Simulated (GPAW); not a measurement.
# CrN (P-6m2) in GPAW: notebook, part 2 of 2

GPAW 26.7.0. Earlier steps stand in the parts before.

**4. Relaxation of cell and atoms, PBEsol, collinear spin, ferromagnetic start, target pressure 5 GPa, at which the enthalpy is minimised**

run.py reads:

```python
from ase import Atoms
from ase.filters import FrechetCellFilter
from ase.io import write
from ase.optimize import BFGS
from ase.units import GPa
from gpaw import GPAW, PW, setup_paths

setup_paths.insert(0, '.')

atoms = Atoms(['Cr', 'N'],
              cell=[[2.6717856673, 0.0, 0.0],
                    [-1.3358928337, 2.3138342614, 0.0],
                    [0.0, 0.0, 2.57894308]],
              scaled_positions=[[0.6666666667, 0.3333333333, 0.5],
                                [0.3333333333, 0.6666666667, 0.0]],
              pbc=True)
atoms.set_initial_magnetic_moments([3.0, 0.0])

calc = GPAW(mode=PW(800),
            xc='PBEsol',
            kpts={'size': (8, 8, 7), 'gamma': True},
            occupations={'name': 'fermi-dirac', 'width': 0.05},
            nbands=15,
            convergence={'density': 1e-05, 'forces': 0.0001},
            maxiter=150,
            txt='gpaw.txt')
atoms.calc = calc
opt = BFGS(FrechetCellFilter(atoms, scalar_pressure=5 * GPa), trajectory='relax.traj', logfile='-')
done = opt.run(fmax=0.02, steps=60)
calc.write('gs.gpw')
write('result.traj', atoms)
print('Converged:', done)
print('Cell:', atoms.cell.cellpar().round(4))
print('Volume:', round(atoms.get_volume(), 4))
print(atoms.get_scaled_positions().round(5))
```

Potentials or basis: PAW data sets generated in the run's folder for this functional, pw.

Launch:

```console
gpaw-setup -f PBEsol Cr N
OMP_NUM_THREADS=1 python run.py
```

gpaw.txt:

```text
__  _  _
 | _ |_)|_||  |
 |__||  | ||/\| - 26.7.0

Input parameters:
  mode=PW(ecut=800.0),
  convergence={'density': 1e-05, 'forces': 0.0001},
  kpts=MonkhorstPack(size=(8, 8, 7), gamma=True),
  maxiter=150,
  nbands=15,
  occupations=Occupations(name='fermi-dirac', width=0.05),
  xc=XC(name='PBEsol')

Diagonalizing LCAO Hamiltonian
Converting LCAO to pw mode

          Cr
        N

Atoms  # Å, Bohr magnetons
|   | symbol |         x |        y |        z |    initial magnetic moments |
|---|--------|-----------|----------|----------|-----------------------------|
| 0 |     Cr |  1.335893 | 0.771278 | 1.289472 | ( 0.0000,  0.0000,  3.0000) |
| 1 |      N | -0.000000 | 1.542556 | 0.000000 | ( 0.0000,  0.0000,  0.0000) |

Unit cell  # Å
| periodic |         x |        y |        z |  lengths |     angles |
|----------|-----------|----------|----------|----------|------------|
|      yes |  2.671786 | 0.000000 | 0.000000 | 2.671786 |  90.000000 |
|      yes | -1.335893 | 2.313834 | 0.000000 | 2.671786 |  90.000000 |
|      yes |  0.000000 | 0.000000 | 2.578943 | 2.578943 | 120.000000 |

Number of symmetries: 12
Symmetry operations  # r_c * U_cc + t_c -> r_c
|    | kind |            matrix            |
|----|------|------------------------------|
|  0 |  σ   |  1, 1, 0,  0,-1, 0,  0, 0, 1 |
|  1 |  C2  |  1, 1, 0,  0,-1, 0,  0, 0,-1 |
|  2 |  E   |  1, 0, 0,  0, 1, 0,  0, 0, 1 |
|  3 |  σ   |  1, 0, 0,  0, 1, 0,  0, 0,-1 |
|  4 |  C3  |  0, 1, 0, -1,-1, 0,  0, 0, 1 |
|  5 |  S3  |  0, 1, 0, -1,-1, 0,  0, 0,-1 |
|  6 |  σ   |  0,-1, 0, -1, 0, 0,  0, 0, 1 |
|  7 |  C2  |  0,-1, 0, -1, 0, 0,  0, 0,-1 |
|  8 |  σ   | -1, 0, 0,  1, 1, 0,  0, 0, 1 |
[... 202 lines left out ...]
No gap
No difference between direct/indirect transitions

Stress tensor  # eV/Ang^3
|        x |        y |        z |
|----------|----------|----------|
| 0.029302 | 0.000000 | 0.000000 |
| 0.000000 | 0.029302 | 0.000000 |
| 0.000000 | 0.000000 | 0.000919 |

Forces  # eV/Ang
|        x |       y |       z |
|----------|---------|---------|
|  0.00000 | 0.00000 | 0.00000 |  # Cr   0
| -0.00000 | 0.00000 | 0.00000 |  # N    1

Interpolating wave functions to new cell

          Cr
        N

Atoms  # Å, Bohr magnetons
|   | symbol |         x |        y |        z |    initial magnetic moments |
|---|--------|-----------|----------|----------|-----------------------------|
| 0 |     Cr |  1.331298 | 0.768625 | 1.287115 | ( 0.0000,  0.0000,  0.0000) |
| 1 |      N | -0.000000 | 1.537251 | 0.000000 | ( 0.0000,  0.0000, -0.0000) |

Unit cell  # Å
| periodic |         x |         y |        z |  lengths |     angles |
|----------|-----------|-----------|----------|----------|------------|
|      yes |  2.662596 | -0.000000 | 0.000000 | 2.662596 |  90.000000 |
|      yes | -1.331298 |  2.305876 | 0.000000 | 2.662596 |  90.000000 |
|      yes |  0.000000 |  0.000000 | 2.574230 | 2.574230 | 120.000000 |
[... 697 lines left out ...]
Stress tensor  # eV/Ang^3
|         x |         y |         z |
|-----------|-----------|-----------|
| -0.029543 | -0.000000 |  0.000000 |
| -0.000000 | -0.029543 |  0.000000 |
|  0.000000 |  0.000000 | -0.041419 |

Forces  # eV/Ang
|       x |       y |       z |
|---------|---------|---------|
| 0.00000 | 0.00000 | 0.00000 |  # Cr   0
| 0.00000 | 0.00000 | 0.00000 |  # N    1

Interpolating wave functions to new cell

          Cr
        N

Atoms  # Å, Bohr magnetons
|   | symbol |         x |        y |         z |    initial magnetic moments |
|---|--------|-----------|----------|-----------|-----------------------------|
| 0 |     Cr |  1.322322 | 0.763443 |  1.287905 | ( 0.0000,  0.0000,  0.0000) |
| 1 |      N | -0.000000 | 1.526886 | -0.000000 | ( 0.0000,  0.0000, -0.0000) |

Unit cell  # Å
| periodic |         x |        y |         z |  lengths |     angles |
|----------|-----------|----------|-----------|----------|------------|
|      yes |  2.644644 | 0.000000 | -0.000000 | 2.644644 |  90.000000 |
|      yes | -1.322322 | 2.290329 |  0.000000 | 2.644644 |  90.000000 |
|      yes |  0.000000 | 0.000000 |  2.575810 | 2.575810 | 120.000000 |

Number of symmetries: 12
Symmetry operations  # r_c * U_cc + t_c -> r_c
|    | kind |            matrix            |
|----|------|------------------------------|
|  0 |  σ   |  1, 1, 0,  0,-1, 0,  0, 0, 1 |
|  1 |  C2  |  1, 1, 0,  0,-1, 0,  0, 0,-1 |
|  2 |  E   |  1, 0, 0,  0, 1, 0,  0, 0, 1 |
|  3 |  σ   |  1, 0, 0,  0, 1, 0,  0, 0,-1 |
|  4 |  C3  |  0, 1, 0, -1,-1, 0,  0, 0, 1 |
|  5 |  S3  |  0, 1, 0, -1,-1, 0,  0, 0,-1 |
|  6 |  σ   |  0,-1, 0, -1, 0, 0,  0, 0, 1 |
|  7 |  C2  |  0,-1, 0, -1, 0, 0,  0, 0,-1 |
|  8 |  σ   | -1, 0, 0,  1, 1, 0,  0, 0, 1 |
[... 198 lines left out ...]
Stress tensor  # eV/Ang^3
|         x |         y |         z |
|-----------|-----------|-----------|
| -0.031193 | -0.000000 |  0.000000 |
| -0.000000 | -0.031193 |  0.000000 |
|  0.000000 |  0.000000 | -0.031158 |

Forces  # eV/Ang
|        x |        y |       z |
|----------|----------|---------|
| -0.00000 | -0.00000 | 0.00000 |  # Cr   0
|  0.00000 |  0.00000 | 0.00000 |  # N    1

# Writing to gs.gpw (mode='')
```

stdout:

```text
Step          Energy          fmax
BFGS:    0      -19.578467        0.482358
BFGS:    1      -19.583428        0.309566
BFGS:    2      -19.585714        0.111033
BFGS:    3      -19.585924        0.079619
BFGS:    4      -19.586148        0.000385
Converged: True
Cell: [  2.6446   2.6446   2.5758  90.      90.     120.    ]
Volume: 15.6019
[[0.66667 0.33333 0.5    ]
 [0.33333 0.66667 0.     ]]
```

What came out:

```yaml
Free_energy: -20.0730 eV
Relaxed_volume: 7.80 Å³/atom
Relaxed_cell: a = 2.645 Å, b = 2.645 Å, c = 2.576 Å, α = 90.00°, β = 90.00°, γ = 120.00°
Space_group_after_relaxing_to_0.05_Å: P-6m2 (No. 187)
Energy_change_on_relaxing_the_enthalpy_is_what_falls: +1.3 meV/atom
Ionic_steps: 5
Pressure_after_relaxing: 5.0 GPa
Band_gap_on_the_k_mesh: none (metal or under the smearing width)
Net_moment: 0.00 μB per cell
```

The path:
| step | energy change (eV) | largest force (eV/Å) | pressure (GPa) | volume (Å³) |
| --- | --- | --- | --- | --- |
| 1 | 0.0000 | 0.0000 | -3.18 | 15.94 |
| 2 | -0.0007 | 0.0000 | 0.14 | 15.80 |
| 3 | 0.0035 | 0.0000 | 5.50 | 15.59 |
| 4 | 0.0032 | 0.0000 | 5.37 | 15.59 |
| 5 | 0.0027 | 0.0000 | 5.00 | 15.60 |

Final structure:
```
Cr N
1.0
     2.64464    0.00000    0.00000
    -1.32232    2.29033    0.00000
     0.00000    0.00000    2.57581
Cr N
1 1
Cartesian
  1.3223 0.7634 1.2879
  0.0000 1.5269 0.0000
```

Levels at points of the mesh, in eV from the Fermi level:
Spin up:
| k point | band 2 | band 3 | band 4 | band 5 | band 6 | band 7 | band 8 | band 9 | band 10 | band 11 |
| --- | --- | --- | --- | --- | --- | --- | --- | --- | --- | --- |
| (0.00, 0.00, 0.00) | -4.67 | -4.67 | -4.26 | -2.66 | 0.21 | 0.21 | 2.37 | 2.37 | 6.29 | 10.34 |
| (0.50, 0.50, 0.00) | -9.19 | -5.15 | -3.78 | -3.25 | -0.19 | 1.14 | 1.31 | 3.35 | 9.11 | 10.30 |
Spin down:
| k point | band 4 | band 5 | band 6 | band 7 | band 8 | band 9 |
| --- | --- | --- | --- | --- | --- | --- |
| (0.00, 0.00, 0.00) | -4.26 | -2.66 | 0.21 | 0.21 | 2.37 | 2.37 |
| (0.50, 0.50, 0.00) | -3.78 | -3.25 | -0.19 | 1.14 | 1.31 | 3.35 |

Caveat: each step starts from the last one's moments, so a moment once lost doesn't come back; the starting moments collapsed, and a magnetic state may lie lower; the real-space grid changes only in steps as the cell moves. With open d or f shells a metallic result of PBEsol can be an artefact of self-interaction; +U or a hybrid may open a gap.
